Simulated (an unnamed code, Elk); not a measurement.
**BaTiO3: Kohn–Sham core eigenvalues**

```xyz
5
Lattice="2.8277 1.6326 2.3177 -2.8277 1.6326 2.3177 0.0000 -3.2651 2.3177" Properties=species:S:1:pos:R:3 pbc="T T T"
Ba    0.0000    0.0000    0.0000
Ti    0.0000    0.0000    3.5739
O     0.0000   -1.5996    4.5536
O    -1.3853    0.7998    4.5536
O     1.3853    0.7998    4.5536
```

Atoms are numbered in the order listed.

The conventional cell has a = 5.655 Å, b = 5.655 Å, c = 6.953 Å, α = 90.00°, β = 90.00°, γ = 120.00°. Ba (atom 1) has 12 O at 2.79 to 2.88 Å as nearest neighbours. Ti (atom 2) has 6 O at 1.88 to 2.14 Å as nearest neighbours. Around O (atom 3) lie 2 Ti at 1.88 to 2.14 Å.

The cell is COD entry 9014756, as deposited and not checked against the literature; nothing was relaxed.

Level of theory: DFT, PBE, all-electron APW+lo, Dirac cores, scalar-relativistic bands (Elk 11.2.3 with local patches).

Sampling and basis: a Γ-centred 6×6×6 k mesh, Fermi–Dirac smearing of 0.0816 eV, R·Kmax = 8 on the mean sphere radius, lmax = 10, no spin polarisation; local orbitals for empty d or f shells were added to the species files; the unnamed code's LAPW agrees with Elk's plain run of this crystal within 0.15 eV in the gap (where the two part, Elk's levels and gaps are left out).

Levels are Kohn–Sham eigenvalues in eV below the valence-band top. Cores are solved by the Dirac equation on point nuclei, without Breit or QED terms; the bands are scalar-relativistic. These are initial-state values: measured binding energies are usually larger (except deep s levels of the heaviest atoms), while splittings and shifts carry over better.

Ba1 (sphere radius 2.15 bohr, 51.93 e inside): 1s 37221.0, 2s 5873.1, 2p1/2 5531.5, 2p3/2 5149.8, 3s 1232.32, 3p1/2 1089.02, 3p3/2 1015.22, 3d3/2 763.95, 3d5/2 748.22, 4s 234.17, 4p1/2 182.08, 4p3/2 166.71
O3 (sphere radius 1.39 bohr, 6.47 e inside): 1s 503.88

List the core levels of Ti2.

1s 4861.6, 2s 530.93, 2p1/2 442.05, 2p3/2 436.28.

Wall time of the runs with 5 atoms in the input: unnamed code, 2.2 min on 2 threads of Arm Neoverse V2. The hosts were shared with other jobs. The unnamed code was a development build.
